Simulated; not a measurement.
**Strain and the gap of Ga2AsP (R3m)**

A 4-atom cell of Ga2AsP (R3m) from a materials database, relaxed with r2SCAN. Space group R3m (No. 160), trigonal; a = 3.930 Å, c = 19.260 Å in the conventional setting, 21.47 Å³ an atom. Around Ga lie 3 P at 2.39 Å and 1 As at 2.45 Å; around Ga lie 1 P at 2.36 Å and 3 As at 2.42 Å; around P lie 4 Ga at 2.36–2.39 Å; around As lie 4 Ga at 2.42–2.45 Å.

The axes x, y and z are those of this cell:
```
CELL_PARAMETERS angstrom
1.96493 1.13445 6.41996
-1.96493 1.13445 6.41996
0.00000 -2.26890 6.41996
ATOMIC_POSITIONS crystal
Ga 0.99761 0.99761 0.99761
Ga 0.50246 0.50246 0.50246
P 0.62505 0.62505 0.62505
As 0.12488 0.12488 0.12488
```

Unstrained: The PBE gap is direct at Γ: 0.996 eV. The r2SCAN gap is direct at Γ: 1.464 eV. The HSE06 gap is direct at Γ: 1.862 eV. Meshes: PBE 8×8×8, r2SCAN 8×8×8, HSE06 6×6×6. Strains are changes of length per length. After each strain the atoms were relaxed again with r2SCAN within the symmetry that the strain leaves, so tilts or polar shifts that break it weren't tested; points keep the names that they have in the unstrained zone. No spin polarisation and no zero-point or thermal motion.

Changes of the least gap in eV (an overlap counts as a negative gap):
```csv
strain,volume change (%),space group,PBE,r2SCAN,HSE06,"energy rise, r2SCAN (meV/atom)"
uniaxial -4.81 % along y,-4.8,Cm,-0.364,-0.505,-0.479,26.2
isotropic -3.49 % on every length,-10.1,R3m,+0.185,-0.005,-0.054,66.1
uniaxial -5.48 % along z,-5.5,R3m,-0.384,-0.527,-0.498,36.4
uniaxial -3.66 % along x,-3.7,Cm,-0.117,-0.242,-0.233,15.2
```

Uniaxial -4.81 % along y, other directions held. HSE06: the gap goes from 1.862 to 1.383 eV (-0.479 eV); it turns from direct (Γ) to indirect (Γ → F [(1/2, 1/2, 0)]); the F points, equivalent before, split by 163 meV, and the conduction bottom lies at those like (1/2, 1/2, 0); with r2SCAN the top three valence levels at Γ, grouped 2+1 from the top over 108 meV, become 1+1+1 over 558 meV. Stress change with r2SCAN, compression positive: xx +2.72, yy +8.40, zz +1.98, yz +0.73 GPa.

Isotropic -3.49 % on every length. HSE06: the gap goes from 1.862 to 1.808 eV (-0.054 eV); it turns from direct (Γ) to indirect (Γ → (0.122, -0.440, -0.440)); with r2SCAN the top three valence levels at Γ, grouped 2+1 from the top over 108 meV, become 2+1 over 125 meV. Stress change with r2SCAN, compression positive: xx +10.73, yy +10.73, zz +10.78 GPa.

Uniaxial -5.48 % along z, other directions held. HSE06: the gap goes from 1.862 to 1.364 eV (-0.498 eV); with r2SCAN the top three valence levels at Γ, grouped 2+1 from the top over 108 meV, become 1+2 over 371 meV. Stress change with r2SCAN, compression positive: xx +2.52, yy +2.52, zz +10.25 GPa.

Uniaxial -3.66 % along x, other directions held. HSE06: the gap goes from 1.862 to 1.629 eV (-0.233 eV); it turns from direct (Γ) to indirect (Γ → F [(-1/2, -1/2, 0)]); with r2SCAN the top three valence levels at Γ, grouped 2+1 from the top over 108 meV, become 1+1+1 over 463 meV. Stress change with r2SCAN, compression positive: xx +6.40, yy +1.83, zz +1.45, yz -0.53 GPa.

Spin-orbit coupling is left out.

Where an edge lies off the special points, it is a point of the mesh or the k point where a search put PBE's edge or least direct gap, reused for the other functionals, whose own edges may lie a little apart.

Coordinates of k points refer to the reciprocal vectors of the primitive cell of the runs.

The splittings at Γ are without spin-orbit coupling, which regroups them where it is of like size or larger.

Wall-clock times with 4 atoms in the input: PBE single point (5 runs), 1.6 to 3.4 s each; r2SCAN single point (5 runs), 2.8 to 7.3 s each; HSE06 single point (5 runs), 83 s to 2.1 min each. They ran on 4 threads of AMD EPYC 9R45 (Zen 5). Launch command: `dft run input.yaml --threads 4 --pin off --max-ram 4608MiB --backend cpu --events-out ev --progress --plain --runs-dir out`. The times give a sense of scale, and aren't a controlled comparison. The hosts were shared with other jobs. The program was a development build.
